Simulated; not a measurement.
The system is AlP.

```xyz
2
Lattice="0.0000 2.7255 2.7255 2.7255 0.0000 2.7255 2.7255 2.7255 0.0000" Properties=species:S:1:pos:R:3 pbc="T T T"
P     4.0882    4.0882    4.0882
Al    0.0000    0.0000    0.0000
```

Base run:

| Item | Value |
| --- | --- |
| Program | unnamed code |
| Functional | PBE |
| Potentials or basis | all-electron LAPW, scalar-relativistic |
| Cutoff | 218 eV (chosen from the basis error) |
| Basis error allowed | 0.001 eV/atom |
| k mesh | 8 × 8 × 8 |
| Occupations | fermi-dirac, width 0.05 eV |
| Spin | no spin polarisation |

Its results: band gap on the k mesh 1.57 eV, indirect (least direct gap 3.34 eV); pressure 2.7 GPa.

Task: After a change of settings the same cell gave: band gap on the k mesh 1.90 eV, indirect (least direct gap 4.04 eV); pressure 1.4 GPa. Which change was it?
A. potentials or basis from all-electron LAPW, scalar-relativistic to all-electron PAW datasets made for the crystal; k mesh from 8 × 8 × 8 to 4 × 4 × 4
B. potentials or basis from all-electron LAPW, scalar-relativistic to all-electron PAW datasets made for the crystal; k mesh from 8 × 8 × 8 to 6 × 6 × 6
C. functional from PBE to PBEsol
D. functional from PBE to r2SCAN

Result: D.

r2SCAN gives the wider gap, since meta-GGAs in the generalised Kohn-Sham scheme recover part of the derivative discontinuity.

The runs don't all hold the same shells in valence.

Wall-clock times with 2 atoms in the input: PBE single point (3 runs), 1.9 to 5 s each; PBEsol band structure, 8.3 s; r2SCAN band structure, 11 s. They ran on one thread of Arm Neoverse V1 or Arm Neoverse V2. Launch command: `dft run input.yaml --threads 1 --pin off --max-ram 3072MiB --backend cpu --events-out ev --progress --plain --runs-dir out`. This isn't a like-for-like benchmark. The hosts were shared with other jobs. The program was a development build.
